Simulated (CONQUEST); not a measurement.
A run of CONQUEST 1.3:

File Conquest_input:

```
IO.Title CsH
IO.Coordinates coords.dat
IO.FractionalAtomicCoords T
IO.Iprint 2
IO.Iprint_init 1
General.NumberOfSpecies 2
General.PseudopotentialType hamann
AtomMove.TypeOfRun static
AtomMove.FullStress T
Grid.GridCutoff 120
DM.SolutionMethod diagon
Diag.MPMesh T
Diag.GammaCentred T
Diag.MPMeshX 7
Diag.MPMeshY 7
Diag.MPMeshZ 7
Diag.kT 0.00183747
minE.SCTolerance 1e-6
SC.MaxIters 100
IO.AtomChargeOutput T
%block ChemicalSpeciesLabel
1 132.910 Cs
2 1.010 H
%endblock
```

File coords.dat:

```
    7.2157463725     0.0000000000     0.0000000000
    0.0000000000     7.2157463725     0.0000000000
    0.0000000000     0.0000000000     7.2157463725
2
  0.9952350000   0.9998140000   0.0164860000 1 T T T
  0.5053770000   0.4934580000   0.4967620000 2 T T T
```

Potentials or basis: PseudoDojo NC PBE, DZP, grid cutoff 120 Ha.

Run with:

```bash
$ Conquest
```

Hardware: 1 thread of AMD EPYC 9B45 (Zen 5), with other jobs on the host.

Estimate the wall time of this run.

Wall time 29 s on 1 thread of AMD EPYC 9B45 (Zen 5), with other jobs on the host, peak memory 0.6 GiB. Counts: scf iterations 7, k points 172, basis 19.
